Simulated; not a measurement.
# A run on Mn$_{3}$Al that went wrong

Intended: Mn$_{3}$Al, PBE, plane waves and PAW. The input:

```yaml
crystal:
  lattice:
    - [0.0, 2.858028, 2.858028]
    - [2.858028, 0.0, 2.858028]
    - [2.858028, 2.858028, 0.0]
  atoms:
    - { symbol: Mn, position: [0.75, 0.75, 0.75] }
    - { symbol: Mn, position: [0.25, 0.25, 0.25] }
    - { symbol: Mn, position: [0.0, 0.0, 0.0] }
    - { symbol: Al, position: [0.5, 0.5, 0.5] }
basis:
  ecutwfc: 420
kpoints:
  mp_grid: { grid: [12, 12, 12] }
hamiltonian:
  xc: pbe
scf:
  occupations: { method: gaussian, width: 0.1 }
  max_iter: 57
output:
  forces: true
  stress: true
  eigenvalues: true
magnetization:
  spin_polarized: true
  initial_magnetization: 8.0
  spin_locking: { lock_magnetization: hard }
```

Command:

```bash
dft run input.yaml --threads 1 --pin off --max-ram 2560MiB --backend cpu --events-out ev --progress --plain --runs-dir out
```

From the log (HF is the Harris–Foulkes energy, dr2 the density residual in eV):

```text
Symmetry: 48 space group operations
Space group: Fm-3m (ITA 225), of the structure as read, at distance tolerance 3.6e-5 Å
k-points: 72 of 1728
Initial density: superposition of atomic densities
Starting moments: Σ|m| = 8 μB on 4 of 4 sites
SCF iter   1: HF=-12229.848320 eV  Δρ=1.04e-1 (↑3.33e-2 ↓1.04e-1) dr2=2.52e0  dr2_m=1.84e0  M=8.000 μB ∫|m|=8.015 μB
spin=Collinear: Kerker preconditioning applied to the charge; magnetization (m = ρ↑ − ρ↓) channel mixes plain (no charge-response kernel on spin).
SCF iter   2: HF=-12230.054555 eV  Δρ=6.36e-2 (↑4.76e-2 ↓6.36e-2) dr2=3.55e-1  dr2_m=1.27e0  M=8.000 μB ∫|m|=8.048 μB
SCF iter   3: HF=-12232.596150 eV  Δρ=2.35e-2 (↑2.35e-2 ↓1.72e-2) dr2=1.32e-1  dr2_m=1.63e-1  M=8.000 μB ∫|m|=8.124 μB
SCF iter   4: HF=-12233.141799 eV  Δρ=1.20e-2 (↑1.20e-2 ↓5.03e-3) dr2=1.23e-1  dr2_m=1.19e-2  M=8.000 μB ∫|m|=8.179 μB
   ...
SCF iter  11: HF=-12233.122588 eV  Δρ=1.95e-5 (↑1.95e-5 ↓8.70e-6) dr2=1.74e-7  dr2_m=3.33e-8  M=8.000 μB ∫|m|=8.188 μB
SCF iter  12: HF=-12233.122588 eV  Δρ=5.22e-6 (↑5.22e-6 ↓3.32e-6) dr2=1.97e-8  dr2_m=2.63e-9  M=8.000 μB ∫|m|=8.188 μB
SCF iter  13: F=-12233.122588 eV  HF=-12233.122588 eV  Δρ=2.01e-6 (↑8.22e-7 ↓2.01e-6) dr2=3.95e-9  dr2_m=2.26e-10  M=8.000 μB ∫|m|=8.188 μB
SCF 1 converged in 13 iterations: F = -12233.122588 eV  dr2 = 3.95e-9
SCF converged after 13 iterations
Stability checked in part: among states of this total moment the steps that led to this state did not find it unstable. No probe was made; neither looks for a lower state of another moment (fixed_total_moment; see scf.lower_state_search)
Magnetization: 8.0000 μB (28.0000 up, 20.0000 down)
Absolute magnetization: 8.1883 μB (∫|ρ↑−ρ↓|, with the PAW one-centre terms)
Per-site moments (μB) at R_I (Å): [(2.6946, 1.0209), (2.6946, 1.0209), (2.3006, 1.0209), (-0.0558, 1.0209)]
Free energy (F): -12233.122588 eV
E sigma→0 (E₀):  -12233.110443 eV
Entropy (-TS):   -0.024291 eV (-6.073 meV/atom)
Fermi energy:    16.740707 (↑ 17.164021, ↓ 16.317787) eV
--- Forces (eV/Å), atoms counted from 1 ---
  atom   1  Mn    -0.00000000     0.00000000    -0.00000000
  atom   2  Mn    -0.00000000     0.00000000    -0.00000000
  atom   3  Mn    -0.00000000     0.00000000     0.00000000
  atom   4  Al    -0.00000000     0.00000000     0.00000000
--- Stress (GPa, compression-positive) ---
       25.034157       0.000000      -0.000000
        0.000000      25.034157      -0.000000
       -0.000000      -0.000000      25.034157
  P = ⅓ Tr σ = 25.0342 GPa (250.342 kbar)
```

Task: The run converged, but its numbers aren't those of the intended crystal and state. Why?

Result: The fault is a total moment locked at a wrong value. The lock holds the cell at a moment that isn't its own. The cure is the lock released.

Fix (which also takes the iteration limit of the reference run):

```diff
 crystal:
   atoms:
-    - { symbol: Mn, position: [0.75, 0.75, 0.75] }
-    - { symbol: Mn, position: [0.25, 0.25, 0.25] }
-    - { symbol: Mn, position: [0.0, 0.0, 0.0] }
+    - { symbol: Mn, position: [0.75, 0.75, 0.75], spin: 1.22 }
+    - { symbol: Mn, position: [0.25, 0.25, 0.25], spin: 1.22 }
+    - { symbol: Mn, position: [0.0, 0.0, 0.0], spin: 1.05 }
 scf:
-  max_iter: 57
 magnetization:
-  initial_magnetization: 8.0
-  spin_locking: { lock_magnetization: hard }
```

Result of the mended run: no gap, site moments (μB) Mn +1.02 (×2), Mn +0.87. The faulty run's energy lay 284 meV per atom higher. The faulty run also carried warnings: given moment on shells.

The mended run took 9.5 s on 1 thread of AMD EPYC 9R45 96-Core Processor (Zen 5) (shared host), peak memory 0.54 GiB.